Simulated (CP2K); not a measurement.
MnRh:

```
CELL_PARAMETERS angstrom
3.04400 0.00000 0.00000
0.00000 3.04400 0.00000
0.00000 0.00000 3.04400
ATOMIC_POSITIONS crystal
Rh 0.50000 0.50000 0.50000
Mn 0.00000 0.00000 0.00000
```

* Program: CP2K 2026.2
* Task: single point
* Functional: PBE
* Potentials or basis: POTENTIAL_UZH Rh GTH-PBE-q17; GTH_POTENTIALS Mn GTH-PBE-q15; TZVP-MOLOPT-PBE-GTH, TZVP-MOLOPT-SR-GTH basis
* Density cutoff: 6803 eV
* k mesh: 9 × 9 × 9
* Occupations: fermi-dirac, width 0.05 eV
* Spin: collinear spin, ferromagnetic start
* Starting moments: [0.6, 4.0] μB

On this cell: pressure -0.4 GPa; largest force zero by symmetry; net moment 4.09 μB per cell; site moments Rh +0.18; Mn +3.91 μB.

The same run follows on a disturbed copy (atoms moved at random, drawn with an rms of 0.05 Å):

```
Rh Mn
1.0
     3.04400    0.00000    0.00000
     0.00000    3.04400    0.00000
     0.00000    0.00000    3.04400
Rh Mn
1 1
Direct
  0.51724 0.48906 0.51121
  0.99562 0.98438 0.01042
```

Q: What changes?

A: The energy moves by +6.4 meV/atom; pressure -0.1 GPa; largest force 0.429 eV/Å; net moment 4.09 μB per cell; site moments Rh +0.18; Mn +3.91 μB.

Forces in eV/Å, atoms in the order of the input:
```
Rh  -0.419 -0.092 -0.015
Mn   0.381  0.130  0.023
```

Stress tensor (GPa, compression positive):
```
-0.30  0.08  0.01
 0.08  0.02  0.00
 0.01  0.00  0.06
```

The forces don't sum to zero, so they hold noise of the program's grid.

Caveats: the basis of atomic orbitals isn't converged, which shifts pressures, moduli and gaps.

Of two timed runs behind this (PBE single point; inputs of 2 atoms), the shorter took 3.5 min of wall time and the longer 5.3 min, on one thread of AMD EPYC 9R45 (Zen 5) or Intel Xeon Platinum 8488C (Sapphire Rapids). Launch command: `OMP_NUM_THREADS=1 cp2k.psmp -i mnrh_scf.inp -o mnrh_scf.out`. The hosts were shared, so the times are rough.
